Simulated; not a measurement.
# Relaxing Ta$_{2}$H

Level of theory: DFT PBE, scalar-relativistic, plane waves, PAW. Run with 420 eV cutoff, 10×8×8 k-mesh, Gaussian smearing of 0.10 eV, no spin polarisation.

What was changed: uniaxial strain along c, with a, b and atoms relaxed: +2.0 %.

Spin–orbit coupling is left out, which can shift energies with elements as heavy as these.

Input:

```yaml
crystal:
  lattice:
    - [3.4063971495, 0.0, 0.0]
    - [0.0, 4.7471795734, 0.0]
    - [0.0, 0.0, 4.8942029219]
  atoms:
    - { symbol: Ta, position: [0.25, 0.25, 0.2643246929] }
    - { symbol: Ta, position: [0.25, 0.75, 0.7356753071] }
    - { symbol: Ta, position: [0.75, 0.75, 0.2643246929] }
    - { symbol: Ta, position: [0.75, 0.25, 0.7356753071] }
    - { symbol: H, position: [0.0, 0.0, 0.0] }
    - { symbol: H, position: [0.5, 0.5, 0.0] }
basis:
  ecutwfc: 420
kpoints:
  mp_grid: { grid: [10, 8, 8] }
hamiltonian:
  xc: pbe
scf:
  occupations: { method: gaussian, width: 0.1 }
output:
  forces: true
  stress: true
  eigenvalues: true
relax:
  adjacent_minimum: "off"
  f_tol: 0.008
  max_steps: 40
  cell: { stress_tol: 0.05, fix: [c, angles] }
```

F is the free energy. Steps run on the plane waves of an earlier cell, but the last one, and at times one on the way, on a freshly chosen basis, so a repeated geometry can differ a little in energy. The held parts of the cell keep their stress, so P needn't end at zero.

Steps:

| step | F − F(1) (eV) | largest force component (eV/Å) | V (Å³/atom) | P (GPa) |
| --- | --- | --- | --- | --- |
| 1 | 0.0000 | 0.003 | 13.191 | -2.06 |
| 2 | 0.0036 | 0.073 | 13.040 | 0.32 |
| 3 | -0.0007 | 0.007 | 13.156 | -1.51 |
| 4 | -0.0006 | 0.007 | 13.156 | -1.51 |

Relaxed structure:

```cif
data_structure
_symmetry_space_group_name_H-M 'P 1'
_symmetry_Int_Tables_number 1
_cell_length_a 3.4065
_cell_length_b 4.7347
_cell_length_c 4.8942
_cell_angle_alpha 90.000
_cell_angle_beta 90.000
_cell_angle_gamma 90.000
_cell_volume 78.94
loop_
_atom_site_label
_atom_site_type_symbol
_atom_site_fract_x
_atom_site_fract_y
_atom_site_fract_z
_atom_site_occupancy
Ta1 Ta 0.25000 0.25000 0.26445 1
Ta2 Ta 0.25000 0.75000 0.73555 1
Ta3 Ta 0.75000 0.75000 0.26445 1
Ta4 Ta 0.75000 0.25000 0.73555 1
H1 H 0.00000 0.00000 0.00000 1
H2 H 0.50000 0.50000 0.00000 1
```

The structure is orthorhombic, space group C222 (No. 21). The conventional cell has a = 3.407 Å, b = 4.735 Å, c = 4.894 Å, α = 90.00°, β = 90.00°, γ = 90.00°. Ta (site symmetry 2) is surrounded by 2 H at 1.95 Å. H (site symmetry 222) has 4 Ta at 1.95 Å as nearest neighbours.

The run converged. The run took about 100 core-seconds.